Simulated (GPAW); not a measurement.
# WC (Qusongite) (P-6m2) in GPAW: settings compared

The runs below take WC (Qusongite) through relaxation of cell and atoms, with PBEsol, revTPSS+D3.

Everything below comes from runs of GPAW 26.7.0. Logs are shortened: lines on timing, memory, paths and dates and some standing lists are left out, and cuts for length are marked. The log counts tension as positive stress, the text compression.

### 1 Starting point

Symmetry: P-6m2, No. 187, hexagonal system. Conventional cell: a = 2.907 Å, b = 2.907 Å, c = 2.837 Å, α = 90.00°, β = 90.00°, γ = 120.00°. Around W (site symmetry -6m2) lie 6 C at 2.20 Å. C (site symmetry -6m2) is surrounded by 6 W at 2.20 Å.

### 2 Relaxation of cell and atoms, PBEsol

Contents of run.py:

```python
from ase import Atoms
from ase.filters import FrechetCellFilter
from ase.io import write
from ase.optimize import LBFGS
from gpaw import GPAW, PW, setup_paths

setup_paths.insert(0, '.')

atoms = Atoms(['W', 'C'],
              cell=[[2.9065, 0.0, 0.0],
                    [-1.45325, 2.5171028361, 0.0],
                    [0.0, 0.0, 2.8366]],
              scaled_positions=[[0.0, 0.0, 0.0],
                                [0.6666666667, 0.3333333333, 0.5]],
              pbc=True)

calc = GPAW(mode=PW(800),
            xc='PBEsol',
            kpts={'size': (7, 7, 7), 'gamma': True},
            occupations={'name': 'fermi-dirac', 'width': 0.05},
            nbands=19,
            convergence={'density': 1e-06, 'energy': 1e-06, 'eigenstates': 1e-10},
            maxiter=150,
            txt='gpaw.txt')
atoms.calc = calc
opt = LBFGS(FrechetCellFilter(atoms), trajectory='relax.traj', logfile='-')
done = opt.run(fmax=0.02, steps=100)
calc.write('gs.gpw')
write('result.traj', atoms)
print('Converged:', done)
print('Cell:', atoms.cell.cellpar().round(4))
print('Volume:', round(atoms.get_volume(), 4))
print(atoms.get_scaled_positions().round(5))
```

Potentials or basis: PAW data sets generated in the run's folder for this functional, pw.

On the command line:

```bash
$ gpaw-setup -f PBEsol C W
$ OMP_NUM_THREADS=1 python run.py
```

gpaw.txt:

```text
__  _  _
 | _ |_)|_||  |
 |__||  | ||/\| - 26.7.0

Input parameters:
  mode=PW(ecut=800.0),
  convergence={'density': 1e-06, 'energy': 1e-06, 'eigenstates': 1e-10},
  kpts=MonkhorstPack(size=(7, 7, 7), gamma=True),
  maxiter=150,
  nbands=19,
  occupations=Occupations(name='fermi-dirac', width=0.05),
  xc=XC(name='PBEsol')

Diagonalizing LCAO Hamiltonian
Converting LCAO to pw mode

           C

       W

Atoms  # Å, Bohr magnetons
|   | symbol |        x |        y |        z |    initial magnetic moments |
|---|--------|----------|----------|----------|-----------------------------|
| 0 |      W | 0.000000 | 0.000000 | 0.000000 | ( 0.0000,  0.0000,  0.0000) |
| 1 |      C | 1.453250 | 0.839034 | 1.418300 | ( 0.0000,  0.0000,  0.0000) |

Unit cell  # Å
| periodic |         x |        y |        z |  lengths |     angles |
|----------|-----------|----------|----------|----------|------------|
|      yes |  2.906500 | 0.000000 | 0.000000 | 2.906500 |  90.000000 |
|      yes | -1.453250 | 2.517103 | 0.000000 | 2.906500 |  90.000000 |
|      yes |  0.000000 | 0.000000 | 2.836600 | 2.836600 | 120.000000 |

Number of symmetries: 12
Symmetry operations  # r_c * U_cc + t_c -> r_c
|    | kind |            matrix            |
|----|------|------------------------------|
|  0 |  σ   |  1, 1, 0,  0,-1, 0,  0, 0, 1 |
|  1 |  C2  |  1, 1, 0,  0,-1, 0,  0, 0,-1 |
|  2 |  E   |  1, 0, 0,  0, 1, 0,  0, 0, 1 |
|  3 |  σ   |  1, 0, 0,  0, 1, 0,  0, 0,-1 |
|  4 |  C3  |  0, 1, 0, -1,-1, 0,  0, 0, 1 |
|  5 |  S3  |  0, 1, 0, -1,-1, 0,  0, 0,-1 |
|  6 |  σ   |  0,-1, 0, -1, 0, 0,  0, 0, 1 |
|  7 |  C2  |  0,-1, 0, -1, 0, 0,  0, 0,-1 |
|  8 |  σ   | -1, 0, 0,  1, 1, 0,  0, 0, 1 |
|  9 |  C2  | -1, 0, 0,  1, 1, 0,  0, 0,-1 |
| 10 |  C3  | -1,-1, 0,  1, 0, 0,  0, 0, 1 |
| 11 |  S3  | -1,-1, 0,  1, 0, 0,  0, 0,-1 |

BZ-sampling:
  Number of BZ points: 343
  Number of IBZ points: 32

  Monkhorst-Pack size: [7, 7, 7]
  Monkhorst-Pack shift: [0, 0, 0]

K-points  # in reciprocal-cell coordinates
|     |                                coordinates |     weight |
|-----|--------------------------------------------|------------|
|   0 | (  0.00000000,   0.00000000,   0.00000000) | 0.00291545 |
|   1 | (  0.00000000,   0.00000000,   0.14285714) | 0.00583090 |
|   2 | (  0.00000000,   0.00000000,   0.28571429) | 0.00583090 |
|   3 | (  0.00000000,   0.00000000,   0.42857143) | 0.00583090 |
|   4 | (  0.14285714,   0.00000000,   0.00000000) | 0.01749271 |
|   5 | (  0.14285714,   0.00000000,   0.14285714) | 0.03498542 |
|   6 | (  0.14285714,   0.00000000,   0.28571429) | 0.03498542 |
|   7 | (  0.14285714,   0.00000000,   0.42857143) | 0.03498542 |
|   8 | (  0.28571429,  -0.14285714,   0.00000000) | 0.01749271 |
|   9 | (  0.28571429,  -0.14285714,   0.14285714) | 0.03498542 |
| ... |                                            |            |
|  31 | (  0.42857143,   0.42857143,   0.42857143) | 0.03498542 |

Plane wave coefficients: 1085
Cutoff: 800.0 eV
[... 136 lines left out ...]
dipole moment: (-4.690662, -9.824524, -10.592593)  # |e|*Ang

Fermi level: 14.100
Eigenvalues  # (at kpt = [0.000, 0.000, 0.000])
| band index |      eig [eV] | occ [0-2] |
|------------|---------------|-----------|
|          0 |       -59.748 |     2.000 |
|          1 |       -24.005 |     2.000 |
|          2 |       -23.879 |     2.000 |
|          3 |       -23.879 |     2.000 |
|          4 |        -0.409 |     2.000 |
|          5 |         9.674 |     2.000 |
[... 9 lines left out ...]
|         15 |        30.748 |     0.000 |
|         16 |        30.748 |     0.000 |
|        ... |               |           |
|         18 |        37.951 |     0.000 |

No gap
No difference between direct/indirect transitions

Stress tensor  # eV/Ang^3
|        x |        y |        z |
|----------|----------|----------|
| 0.020970 | 0.000000 | 0.000000 |
| 0.000000 | 0.020970 | 0.000000 |
| 0.000000 | 0.000000 | 0.026150 |

Forces  # eV/Ang
|       x |       y |       z |
|---------|---------|---------|
| 0.00000 | 0.00000 | 0.00000 |  # W    0
| 0.00000 | 0.00000 | 0.00000 |  # C    1

Interpolating wave functions to new cell

           C

       W

Atoms  # Å, Bohr magnetons
|   | symbol |        x |        y |        z |    initial magnetic moments |
|---|--------|----------|----------|----------|-----------------------------|
| 0 |      W | 0.000000 | 0.000000 | 0.000000 | ( 0.0000,  0.0000,  0.0000) |
| 1 |      C | 1.450993 | 0.837731 | 1.415554 | ( 0.0000,  0.0000,  0.0000) |

Unit cell  # Å
| periodic |         x |        y |        z |  lengths |     angles |
|----------|-----------|----------|----------|----------|------------|
|      yes |  2.901986 | 0.000000 | 0.000000 | 2.901986 |  90.000000 |
|      yes | -1.450993 | 2.513194 | 0.000000 | 2.901986 |  90.000000 |
|      yes |  0.000000 | 0.000000 | 2.831108 | 2.831108 | 120.000000 |

Number of symmetries: 12
Symmetry operations  # r_c * U_cc + t_c -> r_c
|    | kind |            matrix            |
|----|------|------------------------------|
|  0 |  σ   |  1, 1, 0,  0,-1, 0,  0, 0, 1 |
|  1 |  C2  |  1, 1, 0,  0,-1, 0,  0, 0,-1 |
|  2 |  E   |  1, 0, 0,  0, 1, 0,  0, 0, 1 |
|  3 |  σ   |  1, 0, 0,  0, 1, 0,  0, 0,-1 |
|  4 |  C3  |  0, 1, 0, -1,-1, 0,  0, 0, 1 |
|  5 |  S3  |  0, 1, 0, -1,-1, 0,  0, 0,-1 |
|  6 |  σ   |  0,-1, 0, -1, 0, 0,  0, 0, 1 |
|  7 |  C2  |  0,-1, 0, -1, 0, 0,  0, 0,-1 |
|  8 |  σ   | -1, 0, 0,  1, 1, 0,  0, 0, 1 |
|  9 |  C2  | -1, 0, 0,  1, 1, 0,  0, 0,-1 |
| 10 |  C3  | -1,-1, 0,  1, 0, 0,  0, 0, 1 |
| 11 |  S3  | -1,-1, 0,  1, 0, 0,  0, 0,-1 |

BZ-sampling:
  Number of BZ points: 343
  Number of IBZ points: 32

  Monkhorst-Pack size: [7, 7, 7]
  Monkhorst-Pack shift: [0, 0, 0]

K-points  # in reciprocal-cell coordinates
|     |                                coordinates |     weight |
|-----|--------------------------------------------|------------|
|   0 | (  0.00000000,   0.00000000,   0.00000000) | 0.00291545 |
|   1 | (  0.00000000,   0.00000000,   0.14285714) | 0.00583090 |
|   2 | (  0.00000000,   0.00000000,   0.28571429) | 0.00583090 |
|   3 | (  0.00000000,   0.00000000,   0.42857143) | 0.00583090 |
|   4 | (  0.14285714,   0.00000000,   0.00000000) | 0.01749271 |
|   5 | (  0.14285714,   0.00000000,   0.14285714) | 0.03498542 |
|   6 | (  0.14285714,   0.00000000,   0.28571429) | 0.03498542 |
|   7 | (  0.14285714,   0.00000000,   0.42857143) | 0.03498542 |
|   8 | (  0.28571429,  -0.14285714,   0.00000000) | 0.01749271 |
|   9 | (  0.28571429,  -0.14285714,   0.14285714) | 0.03498542 |
| ... |                                            |            |
|  31 | (  0.42857143,   0.42857143,   0.42857143) | 0.03498542 |

Plane wave coefficients: 1077
Cutoff: 800.0 eV
[... 134 lines left out ...]
dipole moment: (-4.680992, -9.810291, -10.571786)  # |e|*Ang

Fermi level: 14.187
Eigenvalues  # (at kpt = [0.000, 0.000, 0.000])
| band index |      eig [eV] | occ [0-2] |
|------------|---------------|-----------|
|          0 |       -59.649 |     2.000 |
|          1 |       -23.905 |     2.000 |
|          2 |       -23.779 |     2.000 |
|          3 |       -23.779 |     2.000 |
|          4 |        -0.360 |     2.000 |
|          5 |         9.733 |     2.000 |
[... 8 lines left out ...]
|         14 |        28.466 |     0.000 |
|         15 |        30.880 |     0.000 |
|        ... |               |           |
|         18 |        38.093 |     0.000 |

No gap
No difference between direct/indirect transitions

Stress tensor  # eV/Ang^3
|        x |        y |        z |
|----------|----------|----------|
| 0.009439 | 0.000000 | 0.000000 |
| 0.000000 | 0.009439 | 0.000000 |
| 0.000000 | 0.000000 | 0.010910 |

Forces  # eV/Ang
|       x |       y |       z |
|---------|---------|---------|
| 0.00000 | 0.00000 | 0.00000 |  # W    0
| 0.00000 | 0.00000 | 0.00000 |  # C    1

Interpolating wave functions to new cell

           C

       W

Atoms  # Å, Bohr magnetons
|   | symbol |        x |         y |        z |    initial magnetic moments |
|---|--------|----------|-----------|----------|-----------------------------|
| 0 |      W | 0.000000 | -0.000000 | 0.000000 | ( 0.0000,  0.0000,  0.0000) |
| 1 |      C | 1.449209 |  0.836701 | 1.413543 | ( 0.0000,  0.0000,  0.0000) |

Unit cell  # Å
| periodic |         x |         y |        z |  lengths |     angles |
|----------|-----------|-----------|----------|----------|------------|
|      yes |  2.898419 | -0.000000 | 0.000000 | 2.898419 |  90.000000 |
|      yes | -1.449209 |  2.510104 | 0.000000 | 2.898419 |  90.000000 |
|      yes |  0.000000 |  0.000000 | 2.827085 | 2.827085 | 120.000000 |

Number of symmetries: 12
Symmetry operations  # r_c * U_cc + t_c -> r_c
|    | kind |            matrix            |
|----|------|------------------------------|
|  0 |  σ   |  1, 1, 0,  0,-1, 0,  0, 0, 1 |
|  1 |  C2  |  1, 1, 0,  0,-1, 0,  0, 0,-1 |
|  2 |  E   |  1, 0, 0,  0, 1, 0,  0, 0, 1 |
|  3 |  σ   |  1, 0, 0,  0, 1, 0,  0, 0,-1 |
|  4 |  C3  |  0, 1, 0, -1,-1, 0,  0, 0, 1 |
|  5 |  S3  |  0, 1, 0, -1,-1, 0,  0, 0,-1 |
|  6 |  σ   |  0,-1, 0, -1, 0, 0,  0, 0, 1 |
|  7 |  C2  |  0,-1, 0, -1, 0, 0,  0, 0,-1 |
|  8 |  σ   | -1, 0, 0,  1, 1, 0,  0, 0, 1 |
|  9 |  C2  | -1, 0, 0,  1, 1, 0,  0, 0,-1 |
| 10 |  C3  | -1,-1, 0,  1, 0, 0,  0, 0, 1 |
| 11 |  S3  | -1,-1, 0,  1, 0, 0,  0, 0,-1 |

BZ-sampling:
  Number of BZ points: 343
  Number of IBZ points: 32

  Monkhorst-Pack size: [7, 7, 7]
  Monkhorst-Pack shift: [0, 0, 0]

K-points  # in reciprocal-cell coordinates
|     |                                coordinates |     weight |
|-----|--------------------------------------------|------------|
|   0 | (  0.00000000,   0.00000000,   0.00000000) | 0.00291545 |
|   1 | (  0.00000000,   0.00000000,   0.14285714) | 0.00583090 |
|   2 | (  0.00000000,   0.00000000,   0.28571429) | 0.00583090 |
|   3 | (  0.00000000,   0.00000000,   0.42857143) | 0.00583090 |
|   4 | (  0.14285714,   0.00000000,   0.00000000) | 0.01749271 |
|   5 | (  0.14285714,   0.00000000,   0.14285714) | 0.03498542 |
|   6 | (  0.14285714,   0.00000000,   0.28571429) | 0.03498542 |
|   7 | (  0.14285714,   0.00000000,   0.42857143) | 0.03498542 |
|   8 | (  0.28571429,  -0.14285714,   0.00000000) | 0.01749271 |
|   9 | (  0.28571429,  -0.14285714,   0.14285714) | 0.03498542 |
| ... |                                            |            |
|  31 | (  0.42857143,   0.42857143,   0.42857143) | 0.03498542 |

Plane wave coefficients: 1075
Cutoff: 800.0 eV
[... 134 lines left out ...]
dipole moment: (-4.673281, -9.799086, -10.556533)  # |e|*Ang

Fermi level: 14.254
Eigenvalues  # (at kpt = [0.000, 0.000, 0.000])
| band index |      eig [eV] | occ [0-2] |
|------------|---------------|-----------|
|          0 |       -59.573 |     2.000 |
|          1 |       -23.829 |     2.000 |
|          2 |       -23.702 |     2.000 |
|          3 |       -23.702 |     2.000 |
|          4 |        -0.322 |     2.000 |
|          5 |         9.779 |     2.000 |
[... 8 lines left out ...]
|         14 |        28.574 |     0.000 |
|         15 |        30.983 |     0.000 |
|        ... |               |           |
|         18 |        38.201 |     0.000 |

No gap
No difference between direct/indirect transitions

Stress tensor  # eV/Ang^3
|         x |        y |         z |
|-----------|----------|-----------|
|  0.000268 | 0.000000 |  0.000000 |
| -0.000000 | 0.000268 |  0.000000 |
|  0.000000 | 0.000000 | -0.000695 |

Forces  # eV/Ang
|       x |       y |       z |
|---------|---------|---------|
| 0.00000 | 0.00000 | 0.00000 |  # W    0
| 0.00000 | 0.00000 | 0.00000 |  # C    1

# Writing to gs.gpw (mode='')
```

Wall time 34 s (1 thread of Arm Neoverse V1, shared host); peak memory 0.17 GiB.

Results:

```
Free energy                            : -22.5550 eV
Relaxed volume                         : 10.28 Å³/atom
Relaxed cell                           : a = 2.898 Å, b = 2.898 Å, c = 2.827 Å, α = 90.00°, β = 90.00°, γ = 120.00°
Space group after relaxing (to 0.05 Å) : P-6m2 (No. 187)
Energy gained by relaxing              : 0.9 meV/atom
Ionic steps                            : 3
Pressure after relaxing                : 0.0 GPa
Band gap on the k mesh                 : none (metal or under the smearing width)
```

Stress tensor (GPa, compression positive):
```
-0.04  0.00  0.00
 0.00 -0.04  0.00
 0.00  0.00  0.11
```

The path:
```
step  energy change (eV)  largest force (eV/Å)  pressure (GPa)  volume (Å³)
   1              0.0000                0.0000           -3.64        20.75
   2             -0.0016                0.0000           -1.59        20.65
   3             -0.0019                0.0000            0.01        20.57
```

Final structure:
```xyz
2
Lattice="2.8984 0.0000 0.0000 -1.4492 2.5101 0.0000 0.0000 0.0000 2.8271" Properties=species:S:1:pos:R:3 pbc="T T T"
W     0.0000    0.0000    0.0000
C     1.4492    0.8367    1.4135
```

Caveat: the real-space grid changes only in steps as the cell moves.

### 3 Relaxation of cell and atoms, revTPSS+D3, target pressure 5 GPa, at which the enthalpy is minimised

Contents of run.py:

```python
from ase.calculators.mixing import SumCalculator
from ase.filters import FrechetCellFilter
from ase.io import read, write
from ase.optimize import FIRE
from ase.units import GPa
from dftd3.ase import DFTD3
from gpaw import GPAW, PW

atoms = read('WC.cif')

calc = GPAW(mode=PW(800),
            xc='MGGA_X_REVTPSS+MGGA_C_REVTPSS',
            kpts={'size': (7, 7, 7), 'gamma': True},
            occupations={'name': 'fermi-dirac', 'width': 0.05},
            nbands=19,
            convergence={'density': 1e-05, 'energy': 1e-05},
            eigensolver='davidson',
            maxiter=150,
            txt='gpaw.txt')
atoms.calc = SumCalculator([calc, DFTD3(method='revtpss', damping='d3zero')])
opt = FIRE(FrechetCellFilter(atoms, scalar_pressure=5 * GPa), trajectory='relax.traj', logfile='-')
done = opt.run(fmax=0.02, steps=40)
calc.write('gs.gpw')
write('result.traj', atoms)
print('Converged:', done)
print('Cell:', atoms.cell.cellpar().round(4))
print('Volume:', round(atoms.get_volume(), 4))
print(atoms.get_scaled_positions().round(5))
```

Contents of WC.cif:

```cif
data_WC
_cell_length_a 2.90650000
_cell_length_b 2.90650000
_cell_length_c 2.83660000
_cell_angle_alpha 90.00000000
_cell_angle_beta 90.00000000
_cell_angle_gamma 120.00000000
_space_group_name_H-M_alt 'P1'
_space_group_name_Hall 'P 1'
_space_group_IT_number 1
loop_
_space_group_symop_operation_xyz
'x,y,z'
loop_
_atom_site_label
_atom_site_type_symbol
_atom_site_symmetry_multiplicity
_atom_site_Wyckoff_symbol
_atom_site_fract_x
_atom_site_fract_y
_atom_site_fract_z
_atom_site_occupancy
W1 W 1 a 0.0000000000 0.0000000000 0.0000000000 1
C1 C 1 a 0.6666666667 0.3333333333 0.5000000000 1
```

Potentials or basis: GPAW PAW data sets (gpaw-data 1.2.1), pw.

On the command line:

```bash
$ OMP_NUM_THREADS=1 python run.py
```

It took 11 min on 1 thread of Arm Neoverse V1, shared host; peak memory 1.4 GiB.

It converged, with:

```yaml
Free_energy: 28.0143 eV
Relaxed_volume: 10.06 Å³/atom
Relaxed_cell: a = 2.867 Å, b = 2.867 Å, c = 2.825 Å, α = 90.00°, β = 90.00°, γ = 120.00°
Space_group_after_relaxing_to_0.05_Å: P-6m2 (No. 187)
Energy_change_on_relaxing_the_enthalpy_is_what_falls: -3.2 meV/atom
Ionic_steps: 18
Pressure_after_relaxing: 5.0 GPa
Band_gap_on_the_k_mesh: none (metal or under the smearing width)
Dispersion_energy_per_atom: -0.527 eV
```

Stress tensor (GPa, compression positive):
```
5.04 0.00 0.00
0.00 5.04 0.00
0.00 0.00 4.95
```

Step by step:
```csv
step,energy change (eV),largest force (eV/Å),pressure (GPa),volume (Å³)
1,0.0000,0.0000,-7.38,20.75
2,-0.0081,0.0000,-2.73,20.50
3,-0.0056,0.0000,5.27,20.11
4,0.0128,0.0000,12.67,19.77
5,0.0101,0.0000,11.84,19.81
6,0.0054,0.0000,10.30,19.87
7,-0.0001,0.0000,8.22,19.97
8,-0.0050,0.0000,5.86,20.07
9,-0.0084,0.0000,3.47,20.18
10,-0.0083,0.0000,3.51,20.18
11,-0.0082,0.0000,3.59,20.18
12,-0.0081,0.0000,3.70,20.17
13,-0.0079,0.0000,3.85,20.17
14,-0.0077,0.0000,4.03,20.16
15,-0.0075,0.0000,4.23,20.15
16,-0.0072,0.0000,4.45,20.14
17,-0.0068,0.0000,4.71,20.13
18,-0.0064,0.0000,5.01,20.11
```

Final structure:
```xyz
2
Lattice="2.8674 0.0000 0.0000 -1.4337 2.4832 0.0000 0.0000 0.0000 2.8247" Properties=species:S:1:pos:R:3 pbc="T T T"
W     0.0000    0.0000    0.0000
C     1.4337    0.8277    1.4124
```

Levels at points of the mesh, in eV from the Fermi level:
| k point | band 6 | band 7 | band 8 | band 9 | band 10 | band 11 | band 12 | band 13 |
| --- | --- | --- | --- | --- | --- | --- | --- | --- |
| (0.00, 0.00, 0.00) | -4.63 | -3.50 | -3.50 | -0.06 | 3.28 | 3.28 | 5.72 | 5.72 |

Caveat: the real-space grid changes only in steps as the cell moves; the PAW data sets were made with another functional, which shifts forces and pressure a little; pairwise dispersion overbinds metals, which lowers pressure and volume.
